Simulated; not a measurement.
# In₃GaN₄: an elastic constant from a strain scan

Theory: DFT r2SCAN, scalar-relativistic, plane waves, PAW. Settings: plane waves to 500 eV, k-mesh 12×12×4 (Γ-centred), Gaussian smearing 0.03 eV. No spin polarisation. Energies are free energies at this smearing, counted from the undisturbed cell; pressure is positive in compression.

Reference structure (relaxed at this level; it needn't be the usual structure):

```
In Ga N
1.0
     3.45510    0.00000    0.00000
    -1.72755    2.99221    0.00000
     0.00000    0.00000   11.24860
In Ga N
3 1 4
Direct
  0.00000 0.00000 0.74955
  0.33333 0.66667 0.00903
  0.33333 0.66667 0.48987
  0.00000 0.00000 0.24651
  0.00000 0.00000 0.07517
  0.00000 0.00000 0.55768
  0.33333 0.66667 0.29583
  0.33333 0.66667 0.81715
```

The cell is strained by ε times the Voigt pattern (0, 1, 0, 0, 0, 0) (xx, yy, zz, yz, xz, xy; engineering shear) with fractional coordinates fixed. The cell holds 8 atoms in V0 = 116.29 Å³. The stress column is τ = (1/V0) dE/dε, got from the stress tensor σ (compression positive) at each point as −det(1 + εP) σ : P(1 + εP)⁻¹, with P the pattern as a tensor.

| ε | ΔE (meV/atom) | τ (GPa) |
| --- | --- | --- |
| -0.0400 | 24.293 | -14.104 |
| -0.0200 | 5.758 | -6.514 |
| 0.0000 | 0.000 | -0.001 |
| 0.0100 | 1.330 | 2.893 |
| 0.0300 | 11.367 | 8.032 |
| 0.0400 | ? | ? |

**Question.** Which combination of elastic constants does this scan measure, and how large is it?

**Answer.** For small ε, τ = τ0 + Kε with K = pᵀCp, which for this pattern is C22 in the Cartesian frame shown. The parabola through τ at ε = -0.0200, 0 and 0.0100 has slope K = 302 GPa at zero. The energies per cell, E = NΔE, of the same two points give K = 2[E(ε₊)/ε₊ − E(ε₋)/ε₋]/[(ε₊ − ε₋)V0] = 309 GPa, in agreement. These are clamped-ion values.

**Question.** Predict the withheld row at ε = 0.0400 from the harmonic law, and compare.

**Answer.** ΔE = V0(τ0 ε + Kε²/2)/N = 21.880 meV/atom and τ = 12.06 GPa. The calculation gives 19.700 meV/atom and 10.30 GPa: the energy lies 10 % below the harmonic value, as bonds soften when stretched.

Forces appear on the atoms along this scan, and letting them relax would lower the energy and soften the response.

Timing: 6 of the runs behind this (r2SCAN single point; inputs of 8 atoms) took 88 s to 2.2 min of wall time each (median 1.7 min), on 2 threads of Arm Neoverse V1 or Intel Xeon at 2.5 GHz (Skylake/Cascade Lake). Launch command: `dft run input.yaml --threads 2 --pin off --max-ram 5120MiB --backend cpu --events-out ev --progress --plain --runs-dir out`. The hosts were shared, so the times are rough. The program was a development build.
